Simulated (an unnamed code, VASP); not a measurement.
# One calculation of PbO2, two programs

```
CELL_PARAMETERS angstrom
0.00000 2.67443 2.67443
2.67443 0.00000 2.67443
2.67443 2.67443 0.00000
ATOMIC_POSITIONS crystal
Pb 0.00000 0.00000 0.00000
O 0.25000 0.25000 0.25000
O 0.75000 0.75000 0.75000
```

Alike in both runs: task single point; functional r2SCAN; k mesh 14 × 14 × 14; occupations gaussian, width 0.1 eV; no spin polarisation.

|  | VASP | unnamed code |
| --- | --- | --- |
| version | VASP 6.6.1 | unnamed code |
| potentials or method | VASP PAW PBE potentials, release 64 (Pb_d, O) | scalar-relativistic, plane waves, PAW |
| plane-wave cutoff (eV) | 520 | 500 |
| valence electrons in the cell | 26 | 26 |

```csv
,VASP,unnamed code,unnamed code less VASP
gap on the k mesh at the Fermi level (eV),none,none,-
pressure (GPa),-1.6,-2.7,-1.06
```

A gap of «none» marks a metal or a gap that the smearing closes. With one functional, cell and mesh, what is left measures potentials, basis and numerics.

Caveats: the PAW data sets were made with another functional, which shifts forces and pressure a little (VASP). Spin-orbit coupling is left out, which matters for the levels of Pb.

Cost of the runs:

|  | VASP | unnamed code |
| --- | --- | --- |
| wall time | not given | 20 s |
| run on | 1 core | 1 thread |
| processor | Intel Xeon 6975P-C (Granite Rapids) | not recorded |
| launch command | `mpirun -np 1 vasp_std > vasp.out` | `dft run input.yaml --threads 1 --pin off --max-ram 1331MiB --backend cpu --events-out ev --progress --plain --runs-dir out` |

Each time is that of a single run on a shared host, so it is rough. A run may also have computed things that aren't shown. The unnamed code was a development build. These times show the scale of the cost.
